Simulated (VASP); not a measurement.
Crystal: LiTaO3.

```xyz
10
Lattice="2.5770 1.4878 4.5943 -2.5770 1.4878 4.5943 0.0000 -2.9757 4.5943" Properties=species:S:1:pos:R:3 pbc="T T T"
Ta    0.0000    0.0000    6.8791
Ta    0.0000    0.0000   13.7706
O    -1.6422    0.2208    5.9294
O     1.0123    1.3118    5.9294
O     0.6299   -1.5326    5.9294
O     1.5647   -0.1760    8.2266
O    -0.6299    1.4430    8.2266
O    -0.9348   -1.2670    8.2266
Li    0.0000    0.0000    3.0212
Li    0.0000    0.0000    9.9127
```

| Item | Value |
| --- | --- |
| Program | VASP 6.6.1 |
| Task | relaxation of cell and atoms |
| Functional | RPBE |
| Potentials or basis | VASP PAW PBE potentials, release 64 (Ta_pv, O, Li_sv) |
| Cutoff | 600 eV |
| k mesh | 5 × 5 × 5 |
| Occupations | fermi-dirac, width 0.05 eV |
| Spin | no spin polarisation |

At the start: pressure 9.8 GPa; volume 10.57 Å³/atom.

Question: How do energy, volume and symmetry change on relaxing?

Answer: Over 26 steps the energy falls by 14.6 meV/atom and the volume is 11.13 Å³/atom (+5.3 %); space group R3c (No. 161, to 0.05 Å).

Step by step:
| step | energy change (eV) | largest force (eV/Å) | pressure (GPa) | volume (Å³) |
| --- | --- | --- | --- | --- |
| 1 | 0.0000 | 0.3432 | 9.78 | 105.69 |
| 2 | 0.1079 | 0.8244 | -10.45 | 115.87 |
| 3 | -0.1283 | 0.2289 | 0.20 | 109.84 |
| 4 | -0.1283 | 0.2209 | 0.39 | 109.75 |
| 5 | -0.1390 | 0.1039 | 0.23 | 110.30 |
| 6 | -0.1416 | 0.0696 | 0.16 | 110.74 |
| 7 | -0.1431 | 0.0572 | -0.16 | 111.00 |
| 8 | -0.1439 | 0.0544 | -0.58 | 111.36 |
| 9 | -0.1446 | 0.0351 | -0.36 | 111.31 |
| 10 | -0.1451 | 0.0228 | -0.10 | 111.25 |
| 11 | -0.1450 | 0.0344 | 0.41 | 111.15 |
| 12 | -0.1453 | 0.0229 | 0.09 | 111.21 |
| 13 | -0.1454 | 0.0212 | 0.07 | 111.24 |
| 14 | -0.1457 | 0.0173 | -0.02 | 111.31 |
| 15 | -0.1457 | 0.0161 | -0.03 | 111.34 |
| 16 | -0.1458 | 0.0150 | 0.02 | 111.32 |
| 17 | -0.1458 | 0.0145 | 0.09 | 111.30 |
| 18 | -0.1458 | 0.0132 | 0.07 | 111.31 |
| 19 | -0.1459 | 0.0122 | 0.00 | 111.35 |
| 20 | -0.1459 | 0.0098 | -0.13 | 111.42 |
| 21 | -0.1459 | 0.0085 | -0.08 | 111.39 |
| 22 | -0.1459 | 0.0095 | -0.06 | 111.38 |
| 23 | -0.1460 | 0.0128 | -0.01 | 111.35 |
| 24 | -0.1460 | 0.0201 | 0.09 | 111.28 |
| 25 | -0.1460 | 0.0157 | 0.03 | 111.32 |
| 26 | -0.1460 | 0.0035 | -0.05 | 111.34 |

Final structure:
```
Ta O Li
1.0
     2.62072    1.51307    4.67964
    -2.62072    1.51307    4.67964
     0.00000   -3.02614    4.67964
Ta O Li
2 6 2
Direct
  0.49938 0.49938 0.49938
  0.99938 0.99938 0.99938
  0.14101 0.77263 0.37873
  0.77263 0.37873 0.14101
  0.37873 0.14101 0.77263
  0.87873 0.27263 0.64101
  0.64101 0.87873 0.27263
  0.27263 0.64101 0.87873
  0.21715 0.21715 0.21715
  0.71715 0.71715 0.71715
```

Caveat: the cutoff is under 1.25 times the usual one of these potentials, so pressure, stress and relaxed cells hold a basis-set (Pulay) error; the PAW data sets were made with another functional, which shifts forces and pressure a little.

Run time: the RPBE cell relaxation behind this (10 atoms in its input) needed 27 min (wall time) on one MPI rank of Intel Xeon 6975P-C (Granite Rapids). The command was `mpirun -np 1 vasp_std > vasp.out`. The host was shared with other jobs, which can slow a run.
